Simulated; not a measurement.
The geometry is COD entry 1522416, unchecked; take it as a test cell.

An input for NbPd₃ and the output that it gave: DFT, LDA, all-electron LAPW, scalar-relativistic.

Command: `dft run input.yaml --threads 1 --pin off --max-ram 4096MiB --backend cpu --events-out ev --progress --plain --runs-dir out` The run took 11 min on 1 thread of Arm Neoverse V1 (shared host), peak memory 2.9 GiB.

```yaml
crystal:
  lattice:
    - [-1.935, 1.935, 3.98]
    - [1.935, -1.935, 3.98]
    - [1.935, 1.935, -3.98]
  atoms:
    - { symbol: Nb, position: [0.0, 0.0, 0.0] }
    - { symbol: Pd, position: [0.75, 0.25, 0.5] }
    - { symbol: Pd, position: [0.25, 0.75, 0.5] }
    - { symbol: Pd, position: [0.5, 0.5, 0.0] }
kpoints:
  mp_grid: { grid: [15, 15, 15] }
  band_path:
    path:
      - [0.0, 0.0, 0.0]
      - [0.0, 0.0, 0.5]
      - [0.25, 0.25, 0.25]
      - [0.0, 0.5, 0.0]
      - [0.0, 0.0, 0.0]
      - [0.5, 0.5, -0.5]
      - [0.309092968, 0.690907032, -0.309092968]
      - [-0.309092968, 0.309092968, 0.309092968]
      - [0.0, 0.0, 0.0]
    npoints: 14
scf:
  occupations: { method: fermi_dirac, width: 0.03 }
hamiltonian:
  xc: lda
  pseudopotentials: { kind: all_electron, lapw: { basis_error: 0.0005 } }
output:
  forces: true
  stress: true
  eigenvalues: true
  fatbands: true
  populations: true
  dos: { projected: true, de: 0.2, e_range: [-14, 8] }
```

The log:

```
Nb: projections on atomic orbitals take those of the free atom 1s2 2s2 2p6 3s2 3p6 3d10 4s2 4p6 4d4 5s1, of charge +0.00 (hamiltonian.pseudopotentials.projection_atoms)
Pd: projections on atomic orbitals take those of the free atom 1s2 2s2 2p6 3s2 3p6 3d10 4s2 4p6 4d10, of charge +0.00 (hamiltonian.pseudopotentials.projection_atoms)
LAPW: plane waves up to 8.716 Å⁻¹, error target 5.0e-4 eV per atom; small_component_spin mean_spin; Nb in spheres of 1.368 Å, 29 of its electrons in bands, Dirac shells []; Pd in spheres of 1.368 Å, 28 of its electrons in bands, Dirac shells []
Engine: dft
Pseudopotentials: kind: all_electron
Pseudopotential: Nb, LAPW, valence charge 29, Koelling and Harmon's equation, gaussian nucleus
Pseudopotential: Pd, LAPW, valence charge 28, Koelling and Harmon's equation, gaussian nucleus
Functional definition: SPW92
  exchange = slater_x
  correlation = pw_c
Crystal: 4 atoms, lattice volume = 59.608 Å³
Basis set: ecut = 289.41629668694094 eV, 679 PW (Γ), FFT grids on a1+a3, a2+a3, a3, exchange–correlation at level 2
Bands: 68, of which v1, the nominal top of the filled ones, is band 57 counted from 1 (56 counted from 0)
Symmetry: 16 space group operations
Space group: I4/mmm (ITA 139), of the structure as read, at distance tolerance 3.9e-5 Å
k-points: 288 of 3375
Non-local potential: Nb, projectors of the file, none
Non-local potential: Pd, projectors of the file, none
Initial density: superposition of atomic densities (chi_scale 0.1, normalization cell, long waves kept (reshape's long-wave potential 0.00 eV rms))
Initial wavefunctions: plane waves of lowest kinetic energy (no species holds an atomic orbital)
Functional: x = slater, c = lda
iter 1 solved again at ethr=4.79e-3 eV; its pass at ethr=1.00e-1 eV (dr2=5.41e0 eV) is discarded
SCF iter   1: F=—  HF=-515379.257410 eV  |F-HF|=—  |Δ(HF+E_count)|=         —  Δρ=7.91e-2  dr2=5.41e0  ethr=4.79e-3  ⟨swp⟩=2.0  Hψ=121903  notcnv=0
preconditioner: auto → Kerker (q_TF=auto, 3.035 Å⁻¹)  [metal: Δε(μ)=0.004 eV  Ē_g=9.261 eV  σ=0.030 eV  W_gap=0.03  n_scr=30 (ndim 8)  ℏωp=28.5 eV  f_vac=0.000  D(μ)=3.92/eV (n_scr^D=36)]
SCF iter   2: F=—  HF=-515379.959003 eV  |F-HF|=—  |Δ(HF+E_count)|=   7.02e-1  Δρ=8.03e-2  dr2=8.86e0  ethr=4.79e-3  ⟨swp⟩=3.0  Hψ=55489  notcnv=0
SCF iter   3: F=—  HF=-515374.021033 eV  |F-HF|=—  |Δ(HF+E_count)|=    5.94e0  Δρ=2.54e-2  dr2=5.82e-1  ethr=4.79e-3  ⟨swp⟩=2.0  Hψ=53568  notcnv=0
SCF iter   4: F=—  HF=-515373.894052 eV  |F-HF|=—  |Δ(HF+E_count)|=         —  Δρ=1.77e-2  dr2=3.99e-1  ethr=5.15e-4  ⟨swp⟩=2.8  Hψ=60585  notcnv=0
the basis was enlarged: its passes take 1.2 MiB over the memory plan, 1 of 1 planned eigensolver slots
SCF iter   5: F=—  HF=-515373.804788 eV  |F-HF|=—  |Δ(HF+E_count)|=   8.93e-2  Δρ=8.51e-3  dr2=7.48e-2  ethr=3.53e-4  ⟨swp⟩=2.0  Hψ=53933  notcnv=0
SCF iter   6: F=—  HF=-515373.799131 eV  |F-HF|=—  |Δ(HF+E_count)|=   5.66e-3  Δρ=5.58e-3  dr2=3.41e-2  ethr=6.62e-5  ⟨swp⟩=2.0  Hψ=58595  notcnv=0
SCF iter   7: F=—  HF=-515373.782170 eV  |F-HF|=—  |Δ(HF+E_count)|=   1.70e-2  Δρ=2.44e-3  dr2=5.61e-3  ethr=3.02e-5  ⟨swp⟩=2.0  Hψ=55399  notcnv=0
SCF iter   8: F=—  HF=-515373.781966 eV  |F-HF|=—  |Δ(HF+E_count)|=   2.04e-4  Δρ=1.25e-3  dr2=1.91e-3  ethr=4.96e-6  ⟨swp⟩=2.0  Hψ=56945  notcnv=0
iter 9 solved again at ethr=2.87e-8 eV; its pass at ethr=1.69e-6 eV (dr2=3.24e-5 eV) is discarded
SCF iter   9: F=—  HF=-515373.781555 eV  |F-HF|=—  |Δ(HF+E_count)|=   4.10e-4  Δρ=2.30e-4  dr2=3.24e-5  ethr=2.87e-8  ⟨swp⟩=2.0  Hψ=96900  notcnv=0
SCF iter  10: F=—  HF=-515373.781554 eV  |F-HF|=—  |Δ(HF+E_count)|=   1.49e-6  Δρ=9.60e-5  dr2=1.00e-5  ethr=2.86e-8  ⟨swp⟩=2.0  Hψ=56946  notcnv=0
SCF iter  11: F=—  HF=-515373.781552 eV  |F-HF|=—  |Δ(HF+E_count)|=   1.77e-6  Δρ=1.16e-5  dr2=1.41e-7  ethr=8.89e-9  ⟨swp⟩=2.0  Hψ=56946  notcnv=0
SCF iter  12: F=-515373.781552 eV  HF=-515373.781552 eV  |F-HF|=3.45e-8  |Δ(HF+E_count)|=   2.33e-8  Δρ=4.23e-6  dr2=2.05e-8  ethr=1.25e-10  ⟨swp⟩=2.0  Hψ=56946  notcnv=0
SCF 1 converged in 12 iterations: F = -515373.781552 eV  dr2 = 2.05e-8
NSCF: frozen V_eff on 113 k-points
SCF converged after 12 iterations
Free energy (F): -515373.781552 eV
Harris-Foulkes:  -515373.781552 eV  (|F-HF|=3.45e-8)
Internal energy: -515373.775808 eV  (E = F + TS)
E sigma→0 (E₀):  -515373.778680 eV
Entropy (-TS):   -0.005744 eV (-1.436 meV/atom)
Fermi energy:    22.594087 eV
--- Per-component energies (eV) ---
  E_band       = -13043.206316
  E_kinetic    = 536763.689414
  E_xc         = -14507.808096
  E_electrostatic = -1037629.657127  (all electrons and nuclei)
  E_smearing   = -0.005744  (= −TS)
  E_closure    = 0.000000  (closes the sum)
  E_atoms      = -515345.373602  (free atoms, spherical and without spin; not in F)
  Σ components = -515373.781552   (vs F -515373.781552, Δ=0.00e0)
  Basis errors (estimates in eV, not in F): energy 9.4e-5 per atom: plane waves 7.9e-5 (4.1e-5 summed), levels above the bands 6.9e-175, relativity 5.2e-9, radial functions 1.4e-5, core shells 4.5e-7; eigenvalues (radial functions only) 3.8e-7; not estimated: angular momenta, meshes, grids; target (lapw.basis_error) 5.0e-4; muffin-tin radii Nb 1.368 Å, Pd 1.368 Å
--- Forces (eV/Å), atoms counted from 1 ---
  atom   1  Nb    -0.00000000     0.00000000     0.00000000
  atom   2  Pd     0.00000000     0.00000000     0.00000000
  atom   3  Pd     0.00000000     0.00000000     0.00000000
  atom   4  Pd     0.00000000    -0.00000000     0.00000000
  max |Σ_I F_I| component: 9.71e-17 eV/Å
--- Stress (GPa, compression-positive) ---
       -4.330643       0.000000       0.000000
        0.000000      -4.330643       0.000000
        0.000000       0.000000      -4.558419
  P = ⅓ Tr σ = -4.4066 GPa (-44.066 kbar)
--- Band table (eV; the first three rows and the last of 288) ---
  k-point 0: bands = ["-321.0420", "-321.0420", "-321.0349", "-302.7368", "-302.7368", "-302.7331", "-302.7331", "-302.7331", "-302.7331", "-302.7200", "-302.7038", "-302.7028", "-302.7028", "-302.6821", "-302.6821", "-302.6402", "-302.6402", "-302.6131", "-171.3027", "-171.3019", "-171.3009", "-171.2886", "-171.2886", "-62.0925", "-62.0429", "-62.0259", "-32.9815", "-27.9929", "-27.9433", "-27.9433", "-27.9298", "-27.9298", "-27.8869", "-27.7206", "-27.7206", "-27.6373", "-9.0662", "-9.0662", "-9.0514", "14.7420", "16.4212", "16.7703", "17.5067", "17.5105", "18.4855", "18.4855", "18.7178", "18.7178", "19.0612", "19.7635", "19.7635", "20.2831", "20.4852", "21.1069", "22.2451", "23.2234", "23.7328", "23.9597", "23.9597", "25.1028", "25.5947", "31.0831", "31.0831", "31.5076", "31.9976", "31.9976", "33.6834", "34.0130"]
  k-point 1: bands = ["-321.0420", "-321.0420", "-321.0349", "-302.7368", "-302.7368", "-302.7331", "-302.7331", "-302.7331", "-302.7331", "-302.7200", "-302.7038", "-302.7028", "-302.7028", "-302.6821", "-302.6821", "-302.6402", "-302.6402", "-302.6131", "-171.3027", "-171.3019", "-171.3009", "-171.2886", "-171.2886", "-62.0914", "-62.0438", "-62.0262", "-32.9817", "-27.9916", "-27.9441", "-27.9395", "-27.9334", "-27.9296", "-27.8780", "-27.7306", "-27.7201", "-27.6379", "-9.0706", "-9.0675", "-9.0515", "14.8597", "16.4987", "16.8453", "17.5736", "17.5788", "18.4035", "18.5556", "18.6333", "18.7446", "19.1143", "19.7139", "19.7403", "20.3251", "20.4903", "21.0526", "22.1235", "23.2391", "23.2707", "23.6157", "23.9498", "25.3050", "25.9035", "30.8446", "30.9101", "30.9153", "31.2675", "32.9611", "33.6651", "34.7453"]
  k-point 2: bands = ["-321.0420", "-321.0420", "-321.0349", "-302.7368", "-302.7368", "-302.7331", "-302.7331", "-302.7331", "-302.7331", "-302.7200", "-302.7038", "-302.7028", "-302.7028", "-302.6821", "-302.6821", "-302.6402", "-302.6402", "-302.6131", "-171.3027", "-171.3019", "-171.3009", "-171.2886", "-171.2886", "-62.0883", "-62.0462", "-62.0268", "-32.9821", "-27.9887", "-27.9583", "-27.9454", "-27.9295", "-27.9054", "-27.8616", "-27.7586", "-27.7187", "-27.6397", "-9.0816", "-9.0711", "-9.0517", "15.1997", "16.6898", "17.0910", "17.7567", "17.7834", "18.1796", "18.3735", "18.7660", "18.7834", "19.2544", "19.6904", "19.7121", "20.2905", "20.4913", "20.9026", "21.8798", "22.3561", "23.2408", "23.3106", "23.9081", "24.6702", "27.1493", "30.0547", "30.1318", "30.4996", "30.6785", "33.2953", "34.1787", "34.4093"]
  k-point 287: bands = ["-321.0420", "-321.0420", "-321.0349", "-302.7368", "-302.7368", "-302.7331", "-302.7331", "-302.7331", "-302.7331", "-302.7200", "-302.7038", "-302.7028", "-302.7028", "-302.6821", "-302.6821", "-302.6402", "-302.6402", "-302.6131", "-171.3027", "-171.3019", "-171.3009", "-171.2886", "-171.2886", "-62.0824", "-62.0434", "-62.0356", "-32.9863", "-28.0071", "-28.0069", "-27.9268", "-27.8849", "-27.8521", "-27.8513", "-27.7408", "-27.7343", "-27.6924", "-9.0683", "-9.0644", "-9.0624", "16.3237", "16.5389", "16.8138", "16.8243", "16.9417", "17.0228", "17.6742", "18.0007", "19.6978", "20.0228", "20.2444", "20.7381", "21.0161", "21.1114", "21.3709", "21.5104", "22.1122", "24.1213", "24.4845", "24.7045", "24.7206", "24.9469", "25.4759", "26.2431", "33.5092", "34.0224", "34.5605", "34.7173", "34.7310"]
--- Löwdin populations: 4 sites ---
  site symbol       q [e]
     0     Nb     41.9766
     1     Pd     45.2444
     2     Pd     45.2444
     3     Pd     45.2541
  spilling = 0.007153 (of n_electrons = 179.000000)
```

Spin polarisation is left out, and whether a magnetic state lies lower isn't shown here.
